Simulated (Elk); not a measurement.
Files that Elk wrote for Na, in atomic units. The calculation used DFT, PBE, all-electron APW+lo, Dirac cores, scalar-relativistic bands in Elk 11.2.3 with local patches.

```xyz
1
Lattice="-2.1040 2.1040 2.1040 2.1040 -2.1040 2.1040 2.1040 2.1040 -2.1040" Properties=species:S:1:pos:R:3 pbc="T T T"
Na    0.0000    0.0000    0.0000
```

Structure from Materials Project entry mp-127 (possibly hypothetical), not relaxed further.

Sampling and basis: a Γ-centred 11×11×11 k mesh, Fermi–Dirac smearing of 0.0544 eV, R·Kmax = 8 on the mean sphere radius, lmax = 10, no spin polarisation; Elk's stock basis has no local orbital for empty d or f shells, so empty levels can lie too high; no run of a second program bears this one out, and levels, gaps and moments can depend on Elk's basis and start.

LINENGY.OUT

```
Species : 1 (Na), atom : 1
 APW functions :
  l = 0, energy derivative = 0 :   0.1500000000    
  l = 1, energy derivative = 0 :   0.1500000000    
  l = 2, energy derivative = 0 :   0.1500000000    
  l = 3, energy derivative = 0 :   0.1500000000    
  l = 4, energy derivative = 0 :   0.1500000000    
  l = 5, energy derivative = 0 :   0.1500000000    
  l = 6, energy derivative = 0 :   0.1500000000    
  l = 7, energy derivative = 0 :   0.1500000000    
  l = 8, energy derivative = 0 :   0.1500000000    
  l = 9, energy derivative = 0 :   0.1500000000    
  l = 10, energy derivative = 0 :   0.1500000000    
 local-orbital functions :
  l.o. = 1, l = 0, energy derivative = 0 :   0.1500000000    
  l.o. = 1, l = 0, energy derivative = 1 :   0.1500000000    
  l.o. = 2, l = 1, energy derivative = 0 :   0.1500000000    
  l.o. = 2, l = 1, energy derivative = 1 :   0.1500000000    
  l.o. = 3, l = 0, energy derivative = 0 :   0.1500000000    
  l.o. = 3, l = 0, energy derivative = 0 :   -1.933971078    
  l.o. = 4, l = 1, energy derivative = 0 :   0.1500000000    
  l.o. = 4, l = 1, energy derivative = 0 :  -0.8996984399    
  l.o. = 5, l = 1, energy derivative = 0 :   0.1500000000    
  l.o. = 5, l = 1, energy derivative = 1 :   0.1500000000    
  l.o. = 5, l = 1, energy derivative = 2 :   0.1500000000
```

EVALCORE.OUT

```
Species :    1 (Na), atom :    1
 n =  1, l =  0, k =  1 :   -37.83399180
```

(1) The reference level, the Fermi level, lies at 0.01449 Ha. How far below it, in eV, is the 1s level of the first atom?

Results:

(1) 1029.9 eV.

Time and hardware: the Elk run behind this took 15 s (wall time) on one thread (processor not recorded).
